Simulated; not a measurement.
Sr3SnO: field gradients at two levels of theory

Cell: a COD entry, whose atoms a relaxation with PBE at fixed cell left in place.

```cif
data_structure
_symmetry_space_group_name_H-M 'P 1'
_symmetry_Int_Tables_number 1
_cell_length_a 5.1200
_cell_length_b 5.1200
_cell_length_c 5.1200
_cell_angle_alpha 90.000
_cell_angle_beta 90.000
_cell_angle_gamma 90.000
_cell_volume 134.22
loop_
_atom_site_label
_atom_site_type_symbol
_atom_site_fract_x
_atom_site_fract_y
_atom_site_fract_z
_atom_site_occupancy
Sr1 Sr 0.00000 0.50000 0.50000 1
Sr2 Sr 0.50000 0.00000 0.50000 1
Sr3 Sr 0.50000 0.50000 0.00000 1
Sn4 Sn 0.00000 0.00000 0.00000 1
O5 O 0.50000 0.50000 0.50000 1
```

Atoms are numbered from 1 in the order listed; like atoms form one site, named after its first atom.

First run. Method: Kohn–Sham DFT, PBE, plane waves and PAW, scalar-relativistic, 420 eV cutoff, Γ-centred 9×9×9 k-points, Fermi–Dirac smearing 0.05 eV.

| site | atom | V_zz (10²¹ V/m²) | η |
| --- | --- | --- | --- |
| Sr | 1 | -6.82 | 0.00 |

Second run. The same atoms and settings, except that the functional is r2SCAN and the cutoff is 500 eV.

(1) Given the first result, estimate the second.

Results:

(1) 

```tsv
site	atom	V_zz	η	change of V_zz
Sr	1	-6.80	0.00	+0.02
```

No V_zz moves by more than 0.02. Sites without a gradient aren't listed.

With no gap above 0.1 eV, as in a metal, the gradients can converge slowly in k. Without spin–orbit coupling (the program notes it for Sr) the gradients can shift by some per cent, and by up to a factor of two, as the program warns.

Of two timed runs behind this (inputs of 5 atoms), the shorter took 2.5 s of wall time and the longer 4.1 s, on 4 threads of Intel Xeon 6975P-C (Granite Rapids). Launch command: `dft run input.yaml --threads 4 --pin off --max-ram 10240MiB --backend cpu --events-out ev --progress --plain --runs-dir out`. The hosts were shared, and the program was a development build.
